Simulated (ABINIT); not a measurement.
**FeSi2 (Linzhiite) in ABINIT: convergence with cutoff**

FeSi2 (Linzhiite):

```
Fe Si
1.0
     2.68400    0.00000    0.00000
     0.00000    2.68400    0.00000
     0.00000    0.00000    5.12800
Fe Si
1 2
Direct
  0.00000 0.00000 0.00000
  0.50000 0.50000 0.73000
  0.50000 0.50000 0.27000
```

```yaml
Program: ABINIT 10.8.3 (patched build)
Task: single point
Functional: RPBE
Potentials_or_basis: PseudoDojo NC SR PBE v0.4.1 standard
Cutoff: 503 eV
k_mesh: 5 × 5 × 2
Occupations: fermi-dirac, width 0.1 eV
Spin: collinear spin, ferromagnetic start
Starting_moments: "[3.0, 0.0, 0.0] μB"
```

These are the settings of the first run; the series varies cutoff, with any setting tied to it.

Hardware: 1 thread of Arm Neoverse V1, on a shared host.

Task: The values tried are 18.5 Ha, 23 Ha, 27.5 Ha, 32 Ha, 39 Ha, 46 Ha, 53 Ha, 62 Ha, 73.5 Ha, loosest first. From which on does the largest site moment stay within 0.02 μB of the tightest run that finished?

Result: From 27.5 Ha on.

```csv
cutoff,"energy less the tightest run, at zero smearing (meV/atom)",largest force (eV/Å),largest site moment (μB),SCF cycles,CPU time (s),peak memory (GiB)
18.5 Ha,14599.31,0.214,0.00,19,18,0.06
23 Ha,5191.19,0.196,0.06,24,34,0.07
27.5 Ha,1503.93,0.361,0.19,20,35,0.07
32 Ha,321.22,0.501,0.17,20,45,0.08
39 Ha,12.51,0.526,0.18,21,66,0.09
46 Ha,0.40,0.527,0.18,21,77,0.1
53 Ha,0.28,0.526,0.18,21,100,0.12
62 Ha,0.11,0.526,0.18,21,120,0.13
73.5 Ha,0.00,0.526,0.18,21,160,0.16
```

Against the tightest run, the energy stays within 1 meV/atom from 46 Ha on; the largest force stays within 0.005 eV/Å from 39 Ha on. The tightest run that finished is the yardstick and may itself not be fully converged.

Caveat, for the tightest run too: the k mesh is coarse (spacing up to 0.61 Å⁻¹), so the values aren't converged; the potentials were made for another functional, which shifts forces and pressure.
